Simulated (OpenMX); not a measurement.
# Zn in OpenMX: reference runs

Reference runs on Zn: the cell as given.

All numbers are computed with OpenMX 3.8.5; they aren't measurements. Logs are shortened: lines on timing, memory, paths and dates and some standing lists are left out, and cuts for length are marked.

## (1) The cell of the first run

The cell holds a slab with vacuum, 6 atoms: a = 2.617 Å, b = 2.619 Å, c = 27.159 Å, α = 90.00°, β = 90.00°, γ = 119.98°.

## (2) Single point, PBE (the (0 0 1) slab of Zn, cut from the database cell, not relaxed)

Input file Zn.dat:

```
System.CurrrentDirectory             ./
System.Name                          Zn
DATA.PATH                            ./DFT_DATA13
level.of.stdout                      1
level.of.fileout                     1
Species.Number                       2
<Definition.of.Atomic.Species
  Zn  Zn6.0H-s3p2d2          Zn_PBE13H
  E   H7.0-s2p1              E
Definition.of.Atomic.Species>

Atoms.Number                         8
Atoms.SpeciesAndCoordinates.Unit     FRAC
<Atoms.SpeciesAndCoordinates
    1  Zn    0.3393536486    0.6787072973    0.2761536518  10.000 10.000
    2  Zn    0.0115275509    0.0230551018    0.3651252919  10.000 10.000
    3  Zn    0.3508811995    0.7017623991    0.4550417640  10.000 10.000
    4  Zn    0.6902348482    0.3804696963    0.5449582360  10.000 10.000
    5  Zn    0.3624087504    0.7248175009    0.6339298761  10.000 10.000
    6  Zn    0.7017623991    0.4035247981    0.7238463482  10.000 10.000
    7  E     0.7017623991    0.4035247981    0.8048514194   0.000  0.000
    8  E     0.3393536486    0.6787072973    0.1951485806   0.000  0.000
Atoms.SpeciesAndCoordinates>

Atoms.UnitVectors.Unit               Ang
<Atoms.UnitVectors
     2.6169740200    0.0000000000    0.0000000000
    -1.3084870100    2.2681701736    0.0000000000
     0.0000000000    0.0000000000   27.1587934876
Atoms.UnitVectors>

scf.XcType                           GGA-PBE
scf.SpinPolarization                 off
scf.ElectronicTemperature            580.226
scf.energycutoff                     500.0
scf.maxIter                          100
scf.EigenvalueSolver                 band
scf.Kgrid                            13 13 1
scf.Mixing.Type                      rmm-diisk
scf.Init.Mixing.Weight               0.05
scf.Min.Mixing.Weight                0.001
scf.Max.Mixing.Weight                0.3
scf.Mixing.History                   25
scf.Mixing.StartPulay                8
scf.criterion                        1.0e-8
MD.Type                              nomd
```

Potentials or basis: OpenMX 2013 PBE set, Zn6.0H-s3p2d2, grid cutoff 500 Ry.

The run is started by

```console
$ openmx Zn.dat -nt 1 > Zn.std
```

Zn.out:

```text
Required cutoff energy (Ryd) for 3D-grids = 500.0000
      Used cutoff energy (Ryd) for 3D-grids = 484.0741, 483.4965, 485.6083
  Num. of grids of a-, b-, and c-axes = 30, 30, 360

  Num.Grid1.    30
  Num.Grid2.    30
  Num.Grid3.   360

  Cell_Volume =   1087.882589821453 (Bohr^3)
  GridVol     =      0.003357662314 (Bohr^3)
  Cell vectors (bohr) of the grid cell (gtv)
    gtv_a =  0.164845460568,  0.000000000000,  0.000000000000
    gtv_b = -0.082422730284,  0.142874004119,  0.000000000000
    gtv_c =  0.000000000000,  0.000000000000,  0.142562994089
    |gtv_a| =  0.164845460568
    |gtv_b| =  0.164943892037
    |gtv_c| =  0.142562994089

***********************************************************

***********************************************************
                  SCF history at MD= 1
***********************************************************

   SCF=   1  NormRD=  1.000000000000  Uele= -190.175090784983
   SCF=   2  NormRD=  1.747740403454  Uele= -191.363818245948
   SCF=   3  NormRD=  1.714453331821  Uele= -191.454780491590
   SCF=   4  NormRD=  0.979118556725  Uele= -193.623972043884
   SCF=   5  NormRD=  0.647576370612  Uele= -194.735753534408
   SCF=   6  NormRD=  0.466910954707  Uele= -195.347376219975
   SCF=   7  NormRD=  0.349810287103  Uele= -195.707241242096
   SCF=   8  NormRD=  0.266141582149  Uele= -195.934952307580
   SCF=   9  NormRD=  0.212539100400  Uele= -197.072942984456
   SCF=  10  NormRD=  0.237888507307  Uele= -196.708821196199
[... 5 lines left out ...]
   SCF=  16  NormRD=  0.000916078025  Uele= -197.140106080681
   SCF=  17  NormRD=  0.000278163521  Uele= -197.141633668170
   SCF=  18  NormRD=  0.000062876340  Uele= -197.141971983087
   SCF=  19  NormRD=  0.000066196805  Uele= -197.141927972949
   SCF=  20  NormRD=  0.000010359837  Uele= -197.141899294712
   SCF=  21  NormRD=  0.000002790252  Uele= -197.141901483414
   SCF=  22  NormRD=  0.000000661837  Uele= -197.141903873799
   SCF=  23  NormRD=  0.000000252351  Uele= -197.141903387519
   SCF=  24  NormRD=  0.000000033334  Uele= -197.141903230835
   SCF=  25  NormRD=  0.000000002426  Uele= -197.141903238561

***********************************************************
        Total energy (Hartree) at MD = 1
***********************************************************

  Uele.       -197.141903238561

  Ukin.        705.882904074130
  UH0.       -9801.753140468154
  UH1.           0.022899812330
  Una.        -537.655003963960
  Unl.        -195.107467024898
  Uxc0.        -68.245835236850
  Uxc1.        -68.245835236850
  Ucore.      8628.313849462071
  Uhub.          0.000000000000
  Ucs.           0.000000000000
  Uzs.           0.000000000000
  Uzo.           0.000000000000
  Uef.           0.000000000000
  UvdW           0.000000000000
  Utot.      -1336.787628582179

  Note:
[... 19 lines left out ...]
  (see also PRB 72, 045121(2005) for the energy contributions)

  Chemical potential (Hartree)      -0.128248967827

***********************************************************
           Eigenvalues (Hartree) of SCF KS-eq.
***********************************************************

   Chemical Potential (Hatree) =  -0.12824896782672
   Number of States            = 119.99999999999991
   Eigenvalues
              Up-spin           Down-spin

   kloop=0
   k1=  -0.46154 k2=  -0.46154 k3=   0.00000

    1   -4.79148157614024  -4.79148157614024
    2   -4.79083374491794  -4.79083374491794
    3   -4.78924287163418  -4.78924287163418
    4   -4.78847434780520  -4.78847434780520
    5   -4.78249067411745  -4.78249067411745
    6   -4.78192435582253  -4.78192435582253
[... 60 lines left out ...]
   67    0.05379619334033   0.05379619334033
   68    0.08550229137336   0.08550229137336
   [... 56 higher levels ...]

   kloop=1
   k1=  -0.46154 k2=  -0.38462 k3=   0.00000

    1   -4.79142660754668  -4.79142660754668
    2   -4.79077875300688  -4.79077875300688
    3   -4.78918783746714  -4.78918783746714
    4   -4.78841931151254  -4.78841931151254
    5   -4.78243604590899  -4.78243604590899
    6   -4.78186967513241  -4.78186967513241
[... 60 lines left out ...]
   67    0.04965733580749   0.04965733580749
   68    0.10152219641499   0.10152219641499
   [... 56 higher levels ...]

   [... 82 further k-points ...]

   kloop=84
   k1=   0.00000 k2=  -0.00000 k3=   0.00000

    1   -4.79167377186046  -4.79167377186046
    2   -4.79102732829916  -4.79102732829916
    3   -4.78943634032162  -4.78943634032162
    4   -4.78866798992770  -4.78866798992770
    5   -4.78267551789579  -4.78267551789579
    6   -4.78211061557626  -4.78211061557626
[... 60 lines left out ...]
   67    0.19504482071746   0.19504482071746
   68    0.29455011541668   0.29455011541668
   [... 56 higher levels ...]

***********************************************************
                   Mulliken populations
***********************************************************

  Total spin moment (muB)   0.000000000

                    Up spin      Down spin     Sum           Diff
      1   Zn      9.969873663  9.969873663  19.939747326   0.000000000
      2   Zn      9.998730514  9.998730514  19.997461029   0.000000000
      3   Zn      9.998899138  9.998899138  19.997798275   0.000000000
      4   Zn      9.998439896  9.998439896  19.996879792   0.000000000
      5   Zn      9.999570992  9.999570992  19.999141983   0.000000000
      6   Zn      9.969555200  9.969555200  19.939110400   0.000000000
      7    E      0.032386152  0.032386152   0.064772303   0.000000000
      8    E      0.032544445  0.032544445   0.065088891   0.000000000

 Sum of MulP: up   =    60.00000 down          =    60.00000
              total=   120.00000 ideal(neutral)=   120.00000

  Decomposed Mulliken populations

    1   Zn          Up spin      Down spin     Sum           Diff
            multiple
  s           0    0.999418774  0.999418774   1.998837547   0.000000000
   sum over m      0.999418774  0.999418774   1.998837547   0.000000000
  s           1    0.496603785  0.496603785   0.993207570   0.000000000
   sum over m      0.496603785  0.496603785   0.993207570   0.000000000
  s           2   -0.008120785 -0.008120785  -0.016241570   0.000000000
   sum over m     -0.008120785 -0.008120785  -0.016241570   0.000000000
   sum over m+mul  1.487901774  1.487901774   2.975803548   0.000000000
  px          0    0.999046881  0.999046881   1.998093762   0.000000000
  py          0    0.999054003  0.999054003   1.998108006   0.000000000
  pz          0    0.999506394  0.999506394   1.999012787   0.000000000
   sum over m      2.997607277  2.997607277   5.995214555   0.000000000
  px          1    0.185420956  0.185420956   0.370841911   0.000000000
  py          1    0.186410842  0.186410842   0.372821683   0.000000000
  pz          1    0.115868225  0.115868225   0.231736451   0.000000000
   sum over m      0.487700023  0.487700023   0.975400045   0.000000000
   sum over m+mul  3.485307300  3.485307300   6.970614600   0.000000000
  d3z^2-r^2   0    0.990786782  0.990786782   1.981573565   0.000000000
  dx^2-y^2    0    0.984719455  0.984719455   1.969438910   0.000000000
  dxy         0    0.984870851  0.984870851   1.969741703   0.000000000
  dxz         0    0.993160148  0.993160148   1.986320295   0.000000000
  dyz         0    0.993032185  0.993032185   1.986064371   0.000000000
   sum over m      4.946569421  4.946569421   9.893138843   0.000000000
  d3z^2-r^2   1    0.005904501  0.005904501   0.011809002   0.000000000
  dx^2-y^2    1    0.010887689  0.010887689   0.021775378   0.000000000
  dxy         1    0.011175737  0.011175737   0.022351473   0.000000000
  dxz         1    0.011127836  0.011127836   0.022255672   0.000000000
  dyz         1    0.010999405  0.010999405   0.021998811   0.000000000
   sum over m      0.050095168  0.050095168   0.100190336   0.000000000
   sum over m+mul  4.996664589  4.996664589   9.993329179   0.000000000
[... 161 lines left out ...]
    7    E          Up spin      Down spin     Sum           Diff
            multiple
  s           0    0.015178375  0.015178375   0.030356751   0.000000000
   sum over m      0.015178375  0.015178375   0.030356751   0.000000000
  s           1    0.007131959  0.007131959   0.014263917   0.000000000
   sum over m      0.007131959  0.007131959   0.014263917   0.000000000
   sum over m+mul  0.022310334  0.022310334   0.044620668   0.000000000
  px          0    0.004607308  0.004607308   0.009214616   0.000000000
  py          0    0.004599268  0.004599268   0.009198535   0.000000000
  pz          0    0.000869242  0.000869242   0.001738485   0.000000000
   sum over m      0.010075818  0.010075818   0.020151635   0.000000000
   sum over m+mul  0.010075818  0.010075818   0.020151635   0.000000000

    8    E          Up spin      Down spin     Sum           Diff
            multiple
  s           0    0.015246154  0.015246154   0.030492308   0.000000000
   sum over m      0.015246154  0.015246154   0.030492308   0.000000000
  s           1    0.007161761  0.007161761   0.014323521   0.000000000
   sum over m      0.007161761  0.007161761   0.014323521   0.000000000
   sum over m+mul  0.022407915  0.022407915   0.044815829   0.000000000
  px          0    0.004608541  0.004608541   0.009217083   0.000000000
  py          0    0.004619147  0.004619147   0.009238294   0.000000000
  pz          0    0.000908843  0.000908843   0.001817685   0.000000000
   sum over m      0.010136531  0.010136531   0.020273062   0.000000000
   sum over m+mul  0.010136531  0.010136531   0.020273062   0.000000000

***********************************************************
       xyz-coordinates (Ang) and forces (Hartree/Bohr)
***********************************************************

<coordinates.forces
  8
    1    Zn    -0.00000   1.53942   7.50000   0.000024551755  0.001127431041 -0.001362843252
    2    Zn     0.00000   0.05229   9.91636  -0.000030902916  0.000813988385  0.001437092898
    3    Zn    -0.00000   1.59172  12.35839  -0.000002458834  0.000404873998 -0.001849633781
    4    Zn     1.30849   0.86297  14.80041   0.000020146987 -0.000616398367  0.002128442109
    5    Zn    -0.00000   1.64401  17.21677  -0.000047520446 -0.000445772650 -0.000915926497
    6    Zn     1.30849   0.91526  19.65879   0.000019443489 -0.000273640924  0.001987993315
    7     E     1.30849   0.91526  21.85879   0.000000921833 -0.000004247427 -0.000081909964
    8     E    -0.00000   1.53942   5.30000   0.000001007691  0.000001564734  0.000082207687
coordinates.forces>

***********************************************************
       Fractional coordinates of the final structure
***********************************************************

     1     Zn     0.33935364860000   0.67870729730000   0.27615365180000
     2     Zn     0.01152755090000   0.02305510180000   0.36512529190000
     3     Zn     0.35088119950000   0.70176239910000   0.45504176400000
     4     Zn     0.69023484820000   0.38046969630000   0.54495823600000
     5     Zn     0.36240875040000   0.72481750090000   0.63392987610000
     6     Zn     0.70176239910000   0.40352479810000   0.72384634820000
     7      E     0.70176239910000   0.40352479810000   0.80485141940000
     8      E     0.33935364860000   0.67870729730000   0.19514858060000
```

Wall time 3.9 min (1 thread of AMD EPYC 9R45 (Zen 5), shared host); peak memory 1.6 GiB.

Results:

- Band gap on the k mesh: none (metal or under the smearing width)
- Work function: 4.10 eV

Levels at points of the mesh, in eV from the Fermi level:
```tsv
k point	band 56	band 57	band 58	band 59	band 60	band 61	band 62	band 63	band 64	band 65
(0.00, 0.00, 0.00)	-7.16	-7.15	-7.14	-5.98	-4.22	-2.86	-0.49	1.77	3.79	5.26
```

Caveat: the real-space grid is too coarse here: the forces don't sum to zero and aren't listed, and the energy moves when atoms move against the grid; the basis of atomic orbitals isn't converged, which shifts pressures, moduli and gaps.
